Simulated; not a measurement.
AgI: electron density at the nuclei under pressure

```xyz
2
Lattice="0.0000 3.0335 3.0335 3.0335 0.0000 3.0335 3.0335 3.0335 0.0000" Properties=species:S:1:pos:R:3 pbc="T T T"
Ag    0.0000    0.0000    0.0000
I     3.0335    3.0335    3.0335
```

Atoms are numbered in the order listed.

The cell is COD entry 1509386, as deposited and not checked against the literature; nothing was relaxed.

No spin–orbit coupling, which matters for the heavy atoms here.

Computed with an electronic-structure code, DFT, PBE, all-electron PAW with datasets made for the crystal, scalar-relativistic.

Settings: a Γ-centred 8×8×8 k mesh, Fermi–Dirac smearing of 0.02 eV, cutoff 240 eV (chosen by the program for this cell), no spin polarisation.

The contact density is the mean electron density over the nuclear volume; its changes set Mössbauer isomer shifts. Changes below are taken from the unscaled cell, where it is 948366 e/Å³ at Ag1, 1.60375e+06 e/Å³ at I2.

```json
{"V/V(cell)": "0.9400", "P (GPa)": "4.9", "Δρ(0) Ag1 (e/Å³)": "4.93", "Δρ(0) I2 (e/Å³)": "-0.25"}
{"V/V(cell)": "0.9405", "P (GPa)": "4.9", "Δρ(0) Ag1 (e/Å³)": "4.89", "Δρ(0) I2 (e/Å³)": "-0.25"}
{"V/V(cell)": "0.9600", "P (GPa)": "3.8", "Δρ(0) Ag1 (e/Å³)": "3.21", "Δρ(0) I2 (e/Å³)": "-0.15"}
{"V/V(cell)": "0.9800", "P (GPa)": "2.7", "Δρ(0) Ag1 (e/Å³)": "?", "Δρ(0) I2 (e/Å³)": "-0.06"}
{"V/V(cell)": "0.9900", "P (GPa)": "2.2", "Δρ(0) Ag1 (e/Å³)": "?", "Δρ(0) I2 (e/Å³)": "-0.03"}
{"V/V(cell)": "1.0000", "P (GPa)": "1.8", "Δρ(0) Ag1 (e/Å³)": "0.00", "Δρ(0) I2 (e/Å³)": "0.00"}
{"V/V(cell)": "1.0100", "P (GPa)": "1.3", "Δρ(0) Ag1 (e/Å³)": "-0.76", "Δρ(0) I2 (e/Å³)": "0.03"}
{"V/V(cell)": "1.0200", "P (GPa)": "0.9", "Δρ(0) Ag1 (e/Å³)": "-1.50", "Δρ(0) I2 (e/Å³)": "0.05"}
{"V/V(cell)": "1.0400", "P (GPa)": "0.2", "Δρ(0) Ag1 (e/Å³)": "?", "Δρ(0) I2 (e/Å³)": "0.08"}
{"V/V(cell)": "1.0600", "P (GPa)": "-0.4", "Δρ(0) Ag1 (e/Å³)": "-4.31", "Δρ(0) I2 (e/Å³)": "0.10"}
```

What belongs in the row "0.9900", column "Δρ(0) Ag1 (e/Å³)"?

0.78.

Fill in "Δρ(0) Ag1 (e/Å³)" for the row "1.0400".

-2.94.

What belongs in the row "0.9800", column "Δρ(0) Ag1 (e/Å³)"?

1.57.

The datasets are made afresh for each cell, so very small changes are uncertain. Scalar relativity leaves out the p1/2 density at heavy nuclei.

Time and hardware: 10 timed runs behind this (inputs of 2 atoms) took 4.9 to 13 s of wall time each (median 5.7 s), on one thread of Intel Xeon Platinum 8488C (Sapphire Rapids). Launch command: `dft run input.yaml --threads 1 --pin off --max-ram 3072MiB --backend cpu --events-out ev --progress --plain --runs-dir out`. The hosts were shared, so the times are rough. The program was a development build.
